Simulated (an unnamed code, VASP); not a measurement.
# Cross-check of GaAs between VASP and the unnamed code

Wanted: the spread between two codes on one cell, functional and k mesh. The cell is taken from a series of runs on this material, whose earlier steps may have relaxed, scaled, displaced or heated it; both programs get it as it stands.

Program: the unnamed code. Level of theory: plane waves, with VASP 6.6.1 beside it; r2SCAN, spin-orbit coupling. Results are calculated unless marked as measured.

## (1) The structure

Symmetry: R3m, No. 160, trigonal system. Conventional cell: a = 3.926 Å, b = 3.926 Å, c = 9.899 Å, α = 90.00°, β = 90.00°, γ = 120.00°. Ga has 4 As at 2.42 to 2.45 Å nearest. Nearest to As lie 4 Ga at 2.42 to 2.45 Å. Farther neighbours are not listed.

## (2) the unnamed code: single point, r2SCAN, spin-orbit coupling, pair 1

The unnamed code runs on its PAW fully relativistic soft_1 files.

With cell and atoms fixed, the geometry can't cause a difference; cores, projectors, grids and the points listed under the comparison can.

input.yaml reads:

```yaml
crystal:
  lattice:
    - [0.0544312217, 2.8302579552, 2.8302579552]
    - [2.8302579552, 0.0544312217, 2.8302579552]
    - [2.8302579552, 2.8302579552, 0.0544312217]
  atoms:
    - { symbol: Ga, position: [-0.0013008146, -0.0013008146, -0.0013008146] }
    - { symbol: As, position: [0.7513008146, 0.7513008146, 0.7513008146] }
kpoints:
  mp_grid: { grid: [6, 6, 6] }
hamiltonian:
  xc: r2scan
  pseudopotentials: { kind: paw_fr, paw: { folder: soft_1 } }
scf:
  occupations: { method: gaussian, width: 0.01 }
  n_extra_bands: 16
output:
  eigenvalues: true
  eigenstates:
    kpoints:
      - [0.0, 0.0, 0.0]
      - [6.9304e-05, 0.003603596, 0.003603596]
      - [0.003603596, 6.9304e-05, 0.003603596]
      - [0.003603596, 0.003603596, 6.9304e-05]
      - [0.002597133, 0.002597133, 0.005096255]
      - [-0.002499122, 0.002499122, 0.0]
      - [0.002597133, 0.005096255, 0.002597133]
      - [-0.002499122, 0.0, 0.002499122]
      - [0.005096255, 0.002597133, 0.002597133]
      - [0.0, -0.002499122, 0.002499122]
      - [0.004201087, 0.004201087, 0.004201087]
      - [4.0013e-05, 4.0013e-05, 0.004121062]
      - [4.0013e-05, 0.004121062, 4.0013e-05]
      - [0.004121062, 4.0013e-05, 4.0013e-05]
      - [-6.9304e-05, -0.003603596, -0.003603596]
      - [-0.003603596, -6.9304e-05, -0.003603596]
      - [-0.003603596, -0.003603596, -6.9304e-05]
      - [-0.002597133, -0.002597133, -0.005096255]
      - [0.002499122, -0.002499122, 0.0]
      - [-0.002597133, -0.005096255, -0.002597133]
      - [0.002499122, 0.0, -0.002499122]
      - [-0.005096255, -0.002597133, -0.002597133]
      - [0.0, 0.002499122, -0.002499122]
      - [-0.004201087, -0.004201087, -0.004201087]
      - [-4.0013e-05, -4.0013e-05, -0.004121062]
      - [-4.0013e-05, -0.004121062, -4.0013e-05]
      - [-0.004121062, -4.0013e-05, -4.0013e-05]
      - [0.00025989, 0.013513486, 0.013513486]
      - [0.013513486, 0.00025989, 0.013513486]
      - [0.013513486, 0.013513486, 0.00025989]
      - [0.009739248, 0.009739248, 0.019110956]
      - [-0.009371708, 0.009371708, 0.0]
      - [0.009739248, 0.019110956, 0.009739248]
      - [-0.009371708, 0.0, 0.009371708]
      - [0.019110956, 0.009739248, 0.009739248]
      - [0.0, -0.009371708, 0.009371708]
      - [0.015754077, 0.015754077, 0.015754077]
      - [0.000150048, 0.000150048, 0.015453982]
      - [0.000150048, 0.015453982, 0.000150048]
      - [0.015453982, 0.000150048, 0.000150048]
      - [-0.00025989, -0.013513486, -0.013513486]
      - [-0.013513486, -0.00025989, -0.013513486]
      - [-0.013513486, -0.013513486, -0.00025989]
      - [-0.009739248, -0.009739248, -0.019110956]
      - [0.009371708, -0.009371708, 0.0]
      - [-0.009739248, -0.019110956, -0.009739248]
      - [0.009371708, 0.0, -0.009371708]
      - [-0.019110956, -0.009739248, -0.009739248]
      - [0.0, 0.009371708, -0.009371708]
      - [-0.015754077, -0.015754077, -0.015754077]
      - [-0.000150048, -0.000150048, -0.015453982]
      - [-0.000150048, -0.015453982, -0.000150048]
      - [-0.015453982, -0.000150048, -0.000150048]
      - [0.0, 0.5, 0.0]
      - [6.9304e-05, 0.503603596, 0.003603596]
      - [0.003603596, 0.500069304, 0.003603596]
      - [0.003603596, 0.503603596, 6.9304e-05]
      - [0.002597133, 0.502597133, 0.005096255]
      - [-0.002499122, 0.502499122, 0.0]
      - [0.002597133, 0.505096255, 0.002597133]
      - [-0.002499122, 0.5, 0.002499122]
      - [0.005096255, 0.502597133, 0.002597133]
      - [0.0, 0.497500878, 0.002499122]
      - [0.004201087, 0.504201087, 0.004201087]
      - [4.0013e-05, 0.500040013, 0.004121062]
      - [4.0013e-05, 0.504121062, 4.0013e-05]
      - [0.004121062, 0.500040013, 4.0013e-05]
      - [-6.9304e-05, 0.496396404, -0.003603596]
      - [-0.003603596, 0.499930696, -0.003603596]
      - [-0.003603596, 0.496396404, -6.9304e-05]
      - [-0.002597133, 0.497402867, -0.005096255]
      - [0.002499122, 0.497500878, 0.0]
      - [-0.002597133, 0.494903745, -0.002597133]
      - [0.002499122, 0.5, -0.002499122]
      - [-0.005096255, 0.497402867, -0.002597133]
      - [0.0, 0.502499122, -0.002499122]
      - [-0.004201087, 0.495798913, -0.004201087]
      - [-4.0013e-05, 0.499959987, -0.004121062]
      - [-4.0013e-05, 0.495878938, -4.0013e-05]
      - [-0.004121062, 0.499959987, -4.0013e-05]
      - [0.00025989, 0.513513486, 0.013513486]
      - [0.013513486, 0.50025989, 0.013513486]
      - [0.013513486, 0.513513486, 0.00025989]
      - [0.009739248, 0.509739248, 0.019110956]
      - [-0.009371708, 0.509371708, 0.0]
      - [0.009739248, 0.519110956, 0.009739248]
      - [-0.009371708, 0.5, 0.009371708]
      - [0.019110956, 0.509739248, 0.009739248]
      - [0.0, 0.490628292, 0.009371708]
      - [0.015754077, 0.515754077, 0.015754077]
      - [0.000150048, 0.500150048, 0.015453982]
      - [0.000150048, 0.515453982, 0.000150048]
      - [0.015453982, 0.500150048, 0.000150048]
      - [-0.00025989, 0.486486514, -0.013513486]
      - [-0.013513486, 0.49974011, -0.013513486]
      - [-0.013513486, 0.486486514, -0.00025989]
      - [-0.009739248, 0.490260752, -0.019110956]
      - [0.009371708, 0.490628292, 0.0]
      - [-0.009739248, 0.480889044, -0.009739248]
      - [0.009371708, 0.5, -0.009371708]
      - [-0.019110956, 0.490260752, -0.009739248]
      - [0.0, 0.509371708, -0.009371708]
      - [-0.015754077, 0.484245923, -0.015754077]
      - [-0.000150048, 0.499849952, -0.015453982]
      - [-0.000150048, 0.484546018, -0.000150048]
      - [-0.015453982, 0.499849952, -0.000150048]
      - [0.5, 0.5, 0.5]
      - [0.500069304, 0.503603596, 0.503603596]
      - [0.503603596, 0.500069304, 0.503603596]
      - [0.503603596, 0.503603596, 0.500069304]
      - [0.502597133, 0.502597133, 0.505096255]
      - [0.497500878, 0.502499122, 0.5]
      - [0.502597133, 0.505096255, 0.502597133]
      - [0.497500878, 0.5, 0.502499122]
      - [0.505096255, 0.502597133, 0.502597133]
      - [0.5, 0.497500878, 0.502499122]
      - [0.504201087, 0.504201087, 0.504201087]
      - [0.500040013, 0.500040013, 0.504121062]
      - [0.500040013, 0.504121062, 0.500040013]
      - [0.504121062, 0.500040013, 0.500040013]
      - [0.499930696, 0.496396404, 0.496396404]
      - [0.496396404, 0.499930696, 0.496396404]
      - [0.496396404, 0.496396404, 0.499930696]
      - [0.497402867, 0.497402867, 0.494903745]
      - [0.502499122, 0.497500878, 0.5]
      - [0.497402867, 0.494903745, 0.497402867]
      - [0.502499122, 0.5, 0.497500878]
      - [0.494903745, 0.497402867, 0.497402867]
      - [0.5, 0.502499122, 0.497500878]
      - [0.495798913, 0.495798913, 0.495798913]
      - [0.499959987, 0.499959987, 0.495878938]
      - [0.499959987, 0.495878938, 0.499959987]
      - [0.495878938, 0.499959987, 0.499959987]
      - [0.50025989, 0.513513486, 0.513513486]
      - [0.513513486, 0.50025989, 0.513513486]
      - [0.513513486, 0.513513486, 0.50025989]
      - [0.509739248, 0.509739248, 0.519110956]
      - [0.490628292, 0.509371708, 0.5]
      - [0.509739248, 0.519110956, 0.509739248]
      - [0.490628292, 0.5, 0.509371708]
      - [0.519110956, 0.509739248, 0.509739248]
      - [0.5, 0.490628292, 0.509371708]
      - [0.515754077, 0.515754077, 0.515754077]
      - [0.500150048, 0.500150048, 0.515453982]
      - [0.500150048, 0.515453982, 0.500150048]
      - [0.515453982, 0.500150048, 0.500150048]
      - [0.49974011, 0.486486514, 0.486486514]
      - [0.486486514, 0.49974011, 0.486486514]
      - [0.486486514, 0.486486514, 0.49974011]
      - [0.490260752, 0.490260752, 0.480889044]
      - [0.509371708, 0.490628292, 0.5]
      - [0.490260752, 0.480889044, 0.490260752]
      - [0.509371708, 0.5, 0.490628292]
      - [0.480889044, 0.490260752, 0.490260752]
      - [0.5, 0.509371708, 0.490628292]
      - [0.484245923, 0.484245923, 0.484245923]
      - [0.499849952, 0.499849952, 0.484546018]
      - [0.499849952, 0.484546018, 0.499849952]
      - [0.484546018, 0.499849952, 0.499849952]
      - [0.0, 0.0, 0.0]
      - [6.9304e-05, 0.003603596, 0.003603596]
      - [0.003603596, 6.9304e-05, 0.003603596]
      - [0.003603596, 0.003603596, 6.9304e-05]
      - [0.002597133, 0.002597133, 0.005096255]
      - [-0.002499122, 0.002499122, 0.0]
      - [0.002597133, 0.005096255, 0.002597133]
      - [-0.002499122, 0.0, 0.002499122]
      - [0.005096255, 0.002597133, 0.002597133]
      - [0.0, -0.002499122, 0.002499122]
      - [0.004201087, 0.004201087, 0.004201087]
      - [4.0013e-05, 4.0013e-05, 0.004121062]
      - [4.0013e-05, 0.004121062, 4.0013e-05]
      - [0.004121062, 4.0013e-05, 4.0013e-05]
      - [-6.9304e-05, -0.003603596, -0.003603596]
      - [-0.003603596, -6.9304e-05, -0.003603596]
      - [-0.003603596, -0.003603596, -6.9304e-05]
      - [-0.002597133, -0.002597133, -0.005096255]
      - [0.002499122, -0.002499122, 0.0]
      - [-0.002597133, -0.005096255, -0.002597133]
      - [0.002499122, 0.0, -0.002499122]
      - [-0.005096255, -0.002597133, -0.002597133]
      - [0.0, 0.002499122, -0.002499122]
      - [-0.004201087, -0.004201087, -0.004201087]
      - [-4.0013e-05, -4.0013e-05, -0.004121062]
      - [-4.0013e-05, -0.004121062, -4.0013e-05]
      - [-0.004121062, -4.0013e-05, -4.0013e-05]
      - [0.00025989, 0.013513486, 0.013513486]
      - [0.013513486, 0.00025989, 0.013513486]
      - [0.013513486, 0.013513486, 0.00025989]
      - [0.009739248, 0.009739248, 0.019110956]
      - [-0.009371708, 0.009371708, 0.0]
      - [0.009739248, 0.019110956, 0.009739248]
      - [-0.009371708, 0.0, 0.009371708]
      - [0.019110956, 0.009739248, 0.009739248]
      - [0.0, -0.009371708, 0.009371708]
      - [0.015754077, 0.015754077, 0.015754077]
      - [0.000150048, 0.000150048, 0.015453982]
      - [0.000150048, 0.015453982, 0.000150048]
      - [0.015453982, 0.000150048, 0.000150048]
      - [-0.00025989, -0.013513486, -0.013513486]
      - [-0.013513486, -0.00025989, -0.013513486]
      - [-0.013513486, -0.013513486, -0.00025989]
      - [-0.009739248, -0.009739248, -0.019110956]
      - [0.009371708, -0.009371708, 0.0]
      - [-0.009739248, -0.019110956, -0.009739248]
      - [0.009371708, 0.0, -0.009371708]
      - [-0.019110956, -0.009739248, -0.009739248]
      - [0.0, 0.009371708, -0.009371708]
      - [-0.015754077, -0.015754077, -0.015754077]
      - [-0.000150048, -0.000150048, -0.015453982]
      - [-0.000150048, -0.015453982, -0.000150048]
      - [-0.015453982, -0.000150048, -0.000150048]
magnetization:
  noncollinear: true
  spin_orbit: true
checkpoint:
  read: start.run
  write: ck
  compress: false
  write_wavefunctions: false
  write_every: 100000
```

Run with:

```
> dft run input.yaml --threads 4 --pin off --max-ram 9216MiB --backend cpu --events-out ev --progress --plain --runs-dir out
```

Numbers of over 12 decimals in the logs are rounded to 6 here.

Log:

```text
scf.n_extra_bands = 16 over 28 filled bands (N_el = 28.0): the run solves 44 bands
Engine: dft, x86_64-unknown-linux-gnu
Pseudopotentials: kind: paw_fr
Pseudopotential: Ga, paw, valence charge 13, recommended cutoff 500 eV (meta_gga), soft_1/Ga.paw
Pseudopotential: As, paw, valence charge 15, recommended cutoff 500 eV (meta_gga), soft_1/As.paw
Functional definition: r2SCAN
  parameter k0 = 0.174
  parameter k1 = 0.065
  parameter a1 = 4.9479
  exchange = r2scan_x(k0 = k0, k1 = k1, a1 = a1)
  correlation = r2scan_c
non-collinear run that drives no moment, with spin-orbit: no starting moment large enough to seed its density (crystal.atoms[].spin), no starting occupations that ask for one, no magnetisation constraint and no magnetic field, so the semilocal B_xc is pinned to zero
Crystal: 2 atoms, lattice volume = 44.035 Å³
Basis set: ecut = 500 eV, 1111 PW (Γ), exchange–correlation on 120×120×120 points (64 copies of the dense FFT grid, shifted against one another)
Bands: 44, of which v1, the nominal top of the filled ones, is band 28 counted from 1 (27 counted from 0)
Symmetry: 6 space group operations + 6 with time reversal
Magnetic group: BNS 160.66 (UNI 1296), of the structure as read, at distance tolerance 3.5e-5 Å
k-points: 32 of 216 (time reversal used)
Projection manifold: j_resolved (fully-relativistic pseudo-atomic orbitals)
Non-local potential: Ga, projectors of the file, resolved by j, l = 0: 2, l = 1: 4, l = 2: 6, l = 3: 2
Non-local potential: As, projectors of the file, resolved by j, l = 0: 2, l = 1: 4, l = 2: 6, l = 3: 2
PAW form: soft (Blöchl's): semilocal exchange-correlation on the pseudo side does not see the compensation charge
PAW frozen core: Ga, regenerated for the run's functional (the file was generated under x = pbe(κ = 0.804, μ = 0.219515), c = pbe(β = 0.066725))
PAW frozen core: As, regenerated for the run's functional (the file was generated under x = pbe(κ = 0.804, μ = 0.219515), c = pbe(β = 0.066725))
PAW one-centre angular grid: Ga, 590 points (default); XC on 224 Gauss nodes
PAW one-centre angular grid: As, 590 points (default); XC on 315 of its mesh's 2695 points in the sphere
Initial density: read from a saved state, or passed on in memory by an earlier SCF of this step, an earlier step, the calling program or the single point that the run made first
Initial wavefunctions: pseudopotential atomic-orbital guess
Functional: x = r2scan, c = r2scan; τ floored in thin density (d = 2e-4 eV/Å³)
iter 1 solved again at ethr=7.95e-7 eV; its pass at ethr=3.10e-3 eV (dr2=2.23e-4 eV) is discarded
SCF iter   1: F=—  HF=-8650.255035 eV  |F-HF|=—  |Δ(HF+E_count)|=         —  Δρ=2.11e-6  dr2=9.40e-10  dr2_τ=4.94e-12  dr2_m=0.00e0 (ungated)  ethr=7.95e-7  |M|=0.00e0 ∫|m|=0.00e0 μB  |m|>n=0.0e0 m-floor=0.0e0 τ_xc=0.0e0  β_m=0.30  ⟨swp⟩=4.8  Hψ=10783  notcnv=0
eigensolver tolerance schedule: the retry pair's looser diagonalisation over-reported the residual by 236761.89 of it (diagonalisation noise at an unbounded share of the residual, at the tolerance the schedule requests for it); recorded, not acted on — ethr = c·dr2/N_el stays at c = 1.0e-1
preconditioner: auto → none  [insulator: Δε(μ)=0.997 eV  Ē_g=19.774 eV  σ=0.010 eV  W_gap=1.00  n_scr=14 (ndim 8)  ℏωp=23.7 eV  f_vac=0.078  D(μ)=0.00/eV (n_scr^D=0)  ε∞_Penn≈2.4]
SCF iter   2: F=—  HF=-8650.255035 eV  |F-HF|=—  |Δ(HF+E_count)|=   6.13e-8  Δρ=1.04e-6  dr2=2.20e-10  dr2_τ=3.17e-12  dr2_m=0.00e0 (ungated)  ethr=3.36e-12  |M|=0.00e0 ∫|m|=0.00e0 μB  |m|>n=0.0e0 m-floor=0.0e0 τ_xc=0.0e0  β_m=0.27  ⟨swp⟩=6.1  Hψ=6177  notcnv=0
SCF iter   3: F=-8650.255035 eV  HF=-8650.255035 eV  |F-HF|=2.55e-11  |Δ(HF+E_count)|=  3.27e-11  Δρ=8.01e-7  dr2=1.15e-10  dr2_τ=3.93e-13  dr2_m=0.00e0 (ungated)  ethr=1.00e-12  |M|=0.00e0 ∫|m|=0.00e0 μB  |m|>n=0.0e0 m-floor=0.0e0 τ_xc=0.0e0  ⟨swp⟩=1.0  Hψ=3638  notcnv=0
SCF 1 converged in 3 iterations: F = -8650.255035 eV  dr2 = 1.15e-10
  greatest PAW one-centre occupation: 0.999 electrons in one spin orbital (limit 2), on the As atom at site 1 (counted from 0), in its partial waves of l = 2
NSCF: frozen V_eff on 212 k-points
SCF converged after 3 iterations
Magnetization: |M| = 0.0000 μB,  M = (+0.0000, +0.0000, +0.0000) μB
Absolute magnetization: 0.0000 μB (∫|m|)
  site 0: m = (+0.0000, +0.0000, +0.0000) μB, |m| = 0.0000 μB  (R = 1.00 Å)
  site 1: m = (+0.0000, +0.0000, +0.0000) μB, |m| = 0.0000 μB  (R = 1.00 Å)
Free energy (F): -8650.255035 eV
Harris-Foulkes:  -8650.255035 eV  (|F-HF|=2.55e-11)
Internal energy: -8650.255035 eV  (E = F + TS)
E sigma→0 (E₀):  -8650.255035 eV
Fermi energy:    8.724482 eV
--- Per-component energies (eV) ---
  E_band       = -329.922931
  E_kinetic    = 209.818032
  E_local      = -3623.630018  (includes V_loc(G=0)·N_el)
  E_nonlocal   = -483.504391
  E_hartree    = 2121.601211
  E_xc         = -124.031648
  E_vxc        = -136.586205  (∫ρ·V_xc dr)
  E_paw        = -4026.408026  (= ΣΔE_a)
  E_vpaw       = -546.358415  (= ΣTr[D̂ρ^β])
  E_aug_tail   = 0.000053  (compensation charges beyond the density's cutoff)
  E_vtau       = 7.135802  (kinetic-family band-sum trace: ∫τ·v_τ [+ j·A + Jᵃ·Aᵃ] dr)
  E_ewald      = -2722.021067
  E_core_change = -2.079182  (= ΣΔE_core)
  E_smearing   = -0.000000  (= −TS)
  E_closure    = 0.000000  (closes the sum)
  Σ components = -8650.255035   (vs F -8650.255035, Δ=0.00e0)
--- Band table (eV; the first three rows and the last of 32) ---
  k-point 0: bands = [... 24 lower, 8.1002, 8.1002, 8.2258, 8.2258, 9.2231, 9.2231, 11.8879, 11.8879, ... 12 higher]
  k-point 1: bands = [... 24 lower, 7.4355, 7.4473, 7.7286, 7.7297, 10.0848, 10.0881, 12.4978, 12.5082, ... 12 higher]
  k-point 2: bands = [... 24 lower, 6.8600, 6.8638, 7.1157, 7.1178, 9.6121, 9.6140, 12.9899, 12.9912, ... 12 higher]
  k-point 31: bands = [... 24 lower, 6.8535, 6.8535, 7.0603, 7.0603, 9.7962, 9.7962, 13.1411, 13.1411, ... 12 higher]
```

The job ended after 67 s (4 threads of Intel Xeon at 2.50GHz (Skylake/Cascade Lake), shared host; peak memory 0.92 GiB).

In the SCF lines HF is the Harris–Foulkes energy and dr2 the Hartree energy of the density residual, in eV; the loop may stop once dr2 is under the threshold and the program's other checks hold. Hψ counts applications of the Hamiltonian.

[end of part 1 of 4]

[Lines on the potential files, build, host, timing and source positions are cut from VASP's logs without a mark.]

[Logs are printed without paths, hosts, clocks, repeated set-up lines and the standing remarks that a program may print on its own settings, such as how far it seeks lower states.]

[Hosts, paths, dates, database ids (printed as entryN), source tags and the programs' standing remarks are cut or masked in the printed files.]

[VASP runs that did not converge can be left out without a line of their own.]
